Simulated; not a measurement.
# LuN (Fm-3m): single point with LDA

Aim: the single point of LuN with LDA.

Program: an electronic-structure code. These are calculated values, not measurements. Logs are shortened: lines on timing, memory, paths and dates and some standing lists are left out, and cuts for length are marked.

## (1) The structure

It takes space group Fm-3m (No. 225, cubic). The conventional cell has a = 4.766 Å, b = 4.766 Å, c = 4.766 Å, α = 90.00°, β = 90.00°, γ = 90.00°. Around Lu (site symmetry m-3m) lie 6 N at 2.38 Å. N (site symmetry m-3m) is surrounded by 6 Lu at 2.38 Å.

## (2) Single point, LDA

File input.yaml:

```yaml
crystal:
  lattice:
    - [0.0, 2.383, 2.383]
    - [2.383, 0.0, 2.383]
    - [2.383, 2.383, 0.0]
  atoms:
    - { symbol: Lu, position: [0.0, 0.0, 0.0] }
    - { symbol: "N", position: [0.5, 0.5, 0.5] }
kpoints:
  mp_grid: { grid: [10, 10, 10] }
scf:
  occupations: { method: gaussian, width: 0.05 }
hamiltonian:
  xc: lda
  pseudopotentials: { kind: all_electron, lapw: { basis_error: 0.001 } }
output:
  forces: true
  stress: true
  eigenvalues: true
```

Potentials or basis: all-electron LAPW, scalar-relativistic.

Run with:

```sh
dft run input.yaml --threads 1 --pin off --max-ram 3072MiB --backend cpu --events-out ev --progress --plain --runs-dir out
```

The log of the run:

```text
Warning: RAYON_NUM_THREADS=1 ignored (pool sized by the plan → 1); use --threads N
LAPW: plane waves up to 8.972 Å⁻¹, error target 1.0e-3 eV per atom; small_component_spin mean_spin; N in spheres of 1.010 Å, 7 of its electrons in bands, Dirac shells []; Lu in spheres of 1.373 Å, 41 of its electrons in bands, Dirac shells [] (how accurate: hamiltonian.pseudopotentials.lapw.basis_error, Limitations)
Engine: dft, aarch64-unknown-linux-gnu
Pseudopotentials: kind: all_electron
Pseudopotential: Lu, LAPW, valence charge 41, lapw/all_electron/scalar/gaussian/Lu, Koelling and Harmon's equation, gaussian nucleus
Pseudopotential: N, LAPW, valence charge 7, lapw/all_electron/scalar/gaussian/N, Koelling and Harmon's equation, gaussian nucleus
Functional definition: SPW92
  exchange = slater_x
  correlation = pw_c
Crystal: 2 atoms, lattice volume = 27.065 Å³
Basis set: ecut = 306.67616058638055 eV, 331 PW (Γ), exchange–correlation at level 2
Bands: 29, of which v1, the nominal top of the filled ones, is band 24 counted from 1 (23 counted from 0)
Symmetry: 48 space group operations
Space group: Fm-3m (ITA 225), of the structure as read, at distance tolerance 3.0e-5 Å
k-points: 47 of 1000
Non-local potential: Lu, projectors of the file, none
Non-local potential: N, projectors of the file, none
Initial density: superposition of atomic densities (chi_scale 0.1, normalization cell, long waves kept (reshape's long-wave potential 0.00 eV rms))
Initial wavefunctions: plane waves of lowest kinetic energy (no species holds an atomic orbital)
Functional: x = slater, c = lda
iter 1 solved again at ethr=1.18e-2 eV; its pass at ethr=1.00e-1 eV (dr2=5.65e0 eV) is discarded
SCF iter   1: F=—  HF=-397490.141690 eV  |F-HF|=—  |Δ(HF+E_count)|=         —  Δρ=1.21e-1  dr2=5.65e0  ethr=1.18e-2  ⟨swp⟩=2.0  Hψ=8158  notcnv=0
preconditioner: auto → none  [insulator: Δε(μ)=1.130 eV  Ē_g=14.403 eV  σ=0.050 eV  W_gap=1.00  n_scr=14 (ndim 8)  ℏωp=37.8 eV  f_vac=0.000  D(μ)=0.00/eV (n_scr^D=0)  ε∞_Penn≈7.9]
SCF iter   2: F=—  HF=-397489.752873 eV  |F-HF|=—  |Δ(HF+E_count)|=   3.89e-1  Δρ=9.39e-2  dr2=3.03e0  ethr=1.18e-2  ⟨swp⟩=3.0  Hψ=4136  notcnv=0
iter 3 solved again at ethr=2.90e-4 eV; its pass at ethr=6.30e-3 eV (dr2=1.39e-1 eV) is discarded
SCF iter   3: F=—  HF=-397487.838046 eV  |F-HF|=—  |Δ(HF+E_count)|=    1.91e0  Δρ=1.93e-2  dr2=1.39e-1  ethr=2.90e-4  ⟨swp⟩=2.0  Hψ=7148  notcnv=0
SCF iter   4: F=—  HF=-397487.817057 eV  |F-HF|=—  |Δ(HF+E_count)|=         —  Δρ=1.85e-3  dr2=8.61e-4  ethr=2.90e-4  ⟨swp⟩=2.0  Hψ=4361  notcnv=0
the basis was enlarged: its passes take 213.7 KiB over the memory plan, 1 of 1 planned eigensolver slots
SCF iter   5: F=—  HF=-397487.804114 eV  |F-HF|=—  |Δ(HF+E_count)|=   1.29e-2  Δρ=6.89e-3  dr2=1.91e-2  ethr=1.79e-6  ⟨swp⟩=3.0  Hψ=4646  notcnv=0
SCF iter   6: F=—  HF=-397487.798121 eV  |F-HF|=—  |Δ(HF+E_count)|=   5.99e-3  Δρ=4.14e-4  dr2=4.95e-5  ethr=1.79e-6  ⟨swp⟩=3.0  Hψ=4317  notcnv=0
SCF iter   7: F=—  HF=-397487.798075 eV  |F-HF|=—  |Δ(HF+E_count)|=   4.63e-5  Δρ=1.99e-4  dr2=1.52e-5  ethr=1.03e-7  ⟨swp⟩=2.0  Hψ=4142  notcnv=0
SCF iter   8: F=-397487.798069 eV  HF=-397487.798069 eV  |F-HF|=2.26e-8  |Δ(HF+E_count)|=   5.62e-6  Δρ=7.58e-6  dr2=2.12e-8  ethr=3.16e-8  ⟨swp⟩=2.0  Hψ=4138  notcnv=0
SCF 1 converged in 8 iterations: F = -397487.798069 eV  dr2 = 2.12e-8
SCF converged after 8 iterations
Free energy (F): -397487.798069 eV
Harris-Foulkes:  -397487.798069 eV  (|F-HF|=2.26e-8)
Internal energy: -397487.798066 eV  (E = F + TS)
E sigma→0 (E₀):  -397487.798068 eV
Entropy (-TS):   -0.000003 eV (-0.001 meV/atom)
Fermi energy:    17.621284 eV
--- Per-component energies (eV) ---
  E_band       = -4195.180647
  E_kinetic    = 440599.846632
  E_xc         = -8146.225510
  E_electrostatic = -829941.419189  (all electrons and nuclei)
  E_smearing   = -0.000003  (= −TS)
  E_closure    = 0.000000  (closes the sum)
  E_atoms      = -397469.583779  (free atoms, spherical and without spin; not in F)
  Σ components = -397487.798069   (vs F -397487.798069, Δ=0.00e0)
  Basis errors (estimates in eV, not in F): energy 3.4e-4 per atom: plane waves 3.0e-4 (1.7e-4 summed), levels above the bands 0.0e0, relativity 6.9e-9, radial functions 3.6e-5, core shells 2.1e-7; eigenvalues (radial functions only) 4.5e-6; not estimated: angular momenta, meshes, grids; target (lapw.basis_error) 1.0e-3; muffin-tin radii N 1.010 Å, Lu 1.373 Å
--- Forces (eV/Å), atoms counted from 1 ---
  atom   1  Lu    -0.00000000    -0.00000000     0.00000000
  atom   2  N      0.00000000    -0.00000000    -0.00000000
  max |Σ_I F_I| component: 6.18e-30 eV/Å
--- Stress (GPa, compression-positive) ---
      -12.016615       0.000000       0.000000
        0.000000     -12.016615      -0.000000
        0.000000      -0.000000     -12.016615
  P = ⅓ Tr σ = -12.0166 GPa (-120.166 kbar)
--- Band table (eV; the first three rows and the last of 47) ---
  k-point 0: bands = ["-354.1791", "-332.7803", "-332.7803", "-332.7803", "-167.2707", "-167.2707", "-167.2707", "-167.2576", "-167.2576", "-36.8707", "-7.3356", "-7.3356", "-7.3356", "3.8932", "14.0382", "14.0382", "14.0382", "14.2144", "14.3922", "14.3922", "14.3922", "17.7262", "17.7262", "17.7262", "20.7652", "20.7652", "20.7652", "21.0522", "23.0240"]
  k-point 1: bands = ["-354.1791", "-332.7803", "-332.7803", "-332.7803", "-167.2707", "-167.2707", "-167.2707", "-167.2576", "-167.2576", "-36.8663", "-7.4238", "-7.3428", "-7.3428", "4.0793", "13.9976", "14.0490", "14.0490", "14.2206", "14.3804", "14.3804", "14.3926", "16.9676", "17.3306", "17.3306", "20.8418", "21.0531", "21.0531", "21.7838", "23.5826"]
  k-point 2: bands = ["-354.1791", "-332.7803", "-332.7803", "-332.7803", "-167.2707", "-167.2707", "-167.2707", "-167.2576", "-167.2576", "-36.8547", "-7.6455", "-7.3614", "-7.3614", "4.5740", "13.8403", "14.0847", "14.0847", "14.2378", "14.3521", "14.3521", "14.3937", "15.6796", "16.5331", "16.5331", "21.0789", "21.8019", "21.8019", "23.1676", "24.9108"]
  k-point 46: bands = ["-354.1791", "-332.7803", "-332.7803", "-332.7803", "-167.2707", "-167.2707", "-167.2707", "-167.2576", "-167.2576", "-36.8089", "-7.8758", "-7.7471", "-7.6344", "5.2354", "13.9741", "14.2062", "14.2694", "14.3267", "14.3316", "14.3463", "14.3769", "15.3440", "15.3709", "15.6133", "20.7352", "22.9085", "25.6282", "26.3164", "26.5481"]
```

It took 12 s on 1 thread of Arm Neoverse V1, shared host; peak memory 0.33 GiB.

What came out:

```yaml
Free_energy: -397487.7981 eV
Pressure: -12.0 GPa
```

Levels at points of the mesh, in eV from the Fermi level:
```
             k point  band 22  band 23  band 24  band 25  band 26  band 27
  (0.00, 0.00, 0.00)     0.10     0.10     0.10     3.14     3.14     3.14
 (0.00, 0.00, -0.50)    -3.22    -2.69    -2.69     5.93     6.71     6.83
(0.00, -0.50, -0.50)    -2.31    -0.56    -0.56    -0.10     7.42     7.54
```

The run has no spin-orbit coupling, so splittings on Lu are missing.
